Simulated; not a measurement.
# Zn on a Sn site in SnO2

Level of theory: DFT PBE, scalar-relativistic, plane waves, PAW. Settings: 420 eV cutoff, 2×2×2 k-mesh, shifted by half a step, Gaussian smearing of 0.01 eV, collinear spin in charge -1 alone.

Host crystal, relaxed:

```
Sn O
1.0
     4.82652    0.00000    0.00000
     0.00000    4.82837    0.00000
     0.00000    0.00000    3.23817
Sn O
2 4
Direct
  0.50000 0.50000 0.50000
  0.00000 0.00000 0.00000
  0.30650 0.30666 0.00000
  0.80650 0.19334 0.50000
  0.19350 0.80666 0.50000
  0.69350 0.69334 0.00000
```

Supercell of 48 atoms, rows in host cell vectors: 1 -1 -2; 1 1 2; -1 -1 2. Atoms relax at the host's cell, keeping the symmetry that the supercell leaves at the site. The cell is small, so energies carry finite-size errors of tenths of an eV. The host's Kohn–Sham gap is 0.68 eV. Atoms are taken from and returned to the elements' standard states. Charged cells are corrected for image charges with the computed static dielectric tensor (mean 13.0) and aligned with the host's potential at far atoms (alignment terms reach 0.42 eV; the program doubts the alignment in some charges, where it is up to 0.42 eV). No band-filling term is added, and the Fermi level counts from the host's valence band top.

Defect: Zn on a Sn site set at (0.500, 0.500, 0.500) of the host cell. Before relaxation its nearest neighbours are 6 O at 2.09 Å.

| charge | E_f at the valence band top (eV) | over the neutral state (eV) | moment (μB) | largest move (Å) | atoms near the site |
| --- | --- | --- | --- | --- | --- |
| 0 | 4.75 | 0.00 | 0.00 | 0.03 | 4 O at 2.10 Å, 2 O at 2.11 Å |
| -1 | 4.71 | -0.03 | 0.50 | 0.03 | 4 O at 2.10 Å, 2 O at 2.11 Å |
| -2 | 5.10 | 0.36 | 0.00 | 0.05 | 6 O at 2.12 Å |

Among the charges computed the stable one is -1 at the valence band top, changing to -2 at 0.39 eV. In charge 0 the extra carrier would gain by moving to a band edge of the host, so it isn't bound in the gap. In charge -1 the cell has partly filled bands: a level of the defect may be part filled, the carrier may sit in the host's bands, or levels may cross between the k points, so transitions that involve it are doubtful. Fractional moments come from partly filled bands of the small cell.

Run times: 7 of the runs behind this (inputs of 2 to 48 atoms) took 6.6 s to 3.8 min of wall time each (median 39 s), on 1 to 4 threads of Arm Neoverse V1 or Arm Neoverse V2 (where recorded). For example: PBE single point, 14 s on 4 threads; PBE relaxation (3 runs), 63 s to 3.8 min each on 4 threads. Launch command of the longest: `dft run input.yaml --threads 4 --pin off --max-ram 6144MiB --backend cpu --events-out ev --progress --plain --runs-dir out`. Each time covers all that its run computed. Some machines were shared, and the program was a development build.
